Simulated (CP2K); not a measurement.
Ta2C under changes of volume

One of the cells (13.774 Å³/atom); the others are scaled copies at fixed shape and fractional positions:

```xyz
3
Lattice="3.1059 0.0000 0.0000 -1.5530 2.6898 0.0000 0.0000 0.0000 4.9464" Properties=species:S:1:pos:R:3 pbc="T T T"
Ta    1.5530    0.8966    3.6999
Ta    0.0000    1.7932    1.2465
C     0.0000    0.0000    0.0000
```

- Program: CP2K 2026.2
- Functional: PBE
- Potentials or basis: POTENTIAL_UZH Ta GTH-PBE-q13, C GTH-PBE-q4; TZVP-MOLOPT-PBE-GTH basis
- Density cutoff: 6123 eV
- k mesh: 10 × 10 × 6
- Occupations: fermi-dirac, width 0.05 eV
- Spin: no spin polarisation

```tsv
volume (Å³/atom)	energy over the lowest point (meV/atom)	pressure (GPa)	largest force (eV/Å)
12.948	?	?	?
13.223	27.84	14.6	0.492
13.499	8.50	8.0	0.302
13.774	0.00	2.0	0.127
14.050	1.28	-3.4	0.036
14.325	11.39	-8.3	0.185
14.601	29.48	-12.7	0.324
```

Question: What does the run at 12.948 Å³/atom give?

Answer: Energy over the lowest point 59.18 meV/atom; pressure 22.0 GPa; largest force 0.699 eV/Å.

Worked out: A Birch-Murnaghan fit of order 3 (a polynomial in V^(-2/3)) to the other rows has its minimum at 13.87 Å³/atom with B0 = V·E''(V) = 276 GPa and B' = 4.1 at fixed shape and positions, which overstates the stiffness. It gives 59.11 meV/atom at 12.948 Å³/atom, against the run's 59.18, and -dE/dV = 21.9 GPa, against 22.0.

Energies are extrapolated to zero smearing.

Caveats: the basis of atomic orbitals isn't converged, which shifts pressures, moduli and gaps.

Timing: 7 timed runs behind this (PBE single point; inputs of 3 atoms) took 1.7 to 2.2 min of wall time each (median 1.9 min), on one thread of Arm Neoverse V1. Launch command: `OMP_NUM_THREADS=1 cp2k.psmp -i ta2c_eos.inp -o ta2c_eos.out`. The hosts were shared with other jobs, which can slow a run.
